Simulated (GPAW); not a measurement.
Runs of GPAW 26.7.0 on LiCl. Symmetry: Fm-3m, No. 225, cubic system. Conventional cell: a = 5.130 Å, b = 5.130 Å, c = 5.130 Å, α = 90.00°, β = 90.00°, γ = 90.00°. Cl (site symmetry m-3m) has 6 Li at 2.56 Å as nearest neighbours. Li (site symmetry m-3m) has 6 Cl at 2.56 Å as nearest neighbours. 

```csv
cell,target pressure,gap on the mesh (eV),pressure (GPa)
relaxed to 10 GPa,10 GPa,6.78,10.0
relaxed to 5 GPa,5 GPa,6.72,4.8
relaxed to 2 GPa,2 GPa,(b),2.0
relaxed,-,(a),0.1
relaxed to 30 GPa,30 GPa,6.88,30.0
```

Alike in all rows: task relaxation of cell and atoms; level PBEsol; potentials or basis PAW data sets generated in the run's folder for this functional, pw; no spin polarisation; k mesh 9 × 9 × 9; cutoff (eV) 800; smearing fermi-dirac 0.05 eV.

Task: Fill in the values left out.

Result: (a) 6.34; (b) 6.64.

Caveats: the real-space grid changes only in steps as the cell moves; an odd mesh through Γ misses points on the zone boundary, where band edges often lie.

Timing: 5 timed runs behind this (PBEsol cell relaxation; inputs of 2 atoms) took 35 to 59 s of wall time each (median 49 s), on one thread of Arm Neoverse V1. The hosts were shared, so the times are rough.
